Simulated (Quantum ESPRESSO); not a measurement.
The system is B2W.

```
W B
1.0
     3.02000    0.00000    0.00000
    -1.51000    2.61540    0.00000
     0.00000    0.00000    3.05000
W B
1 2
Direct
  0.00000 0.00000 0.00000
  0.66667 0.33333 0.50000
  0.33333 0.66667 0.50000
```

```yaml
Program: Quantum ESPRESSO 7.5
Task: phonons
Functional: PBEsol
Potentials_or_basis: PseudoDojo 0.4.1 SR PBEsol standard
Cutoff: 1034 eV
Density_cutoff: 4136 eV
k_mesh: 10 × 10 × 9
Occupations: cold, width 0.272 eV
Spin: no spin polarisation
Mixing_beta: 0.5
Most_SCF_iterations: 120
SCF_threshold: 6e-10 Ry
```

The cell and the atoms were relaxed first, to 8.69 Å³/atom (a = 3.015 Å, b = 3.015 Å, c = 3.310 Å, α = 90.00°, β = 90.00°, γ = 120.00°), and the response was taken there.

Question: Where do the zone-centre optical modes lie?

Answer: E1u at 263 cm⁻¹ (IR); A2u at 451 cm⁻¹ (IR); B1g at 507 cm⁻¹ (silent); E2g at 902 cm⁻¹ (Raman).

Optical modes at Γ, degenerate ones joined:
```
cm⁻¹  components  symmetry  active in
 263           2       E1u         IR
 451           1       A2u         IR
 507           1       B1g     silent
 902           2       E2g      Raman
```

Caveat: the mesh is thin for the phonons of a metal.

Run time: the PBEsol phonon run behind this took 12 min of wall time on one thread of Arm Neoverse V1. The host was shared with other jobs, which can slow a run.
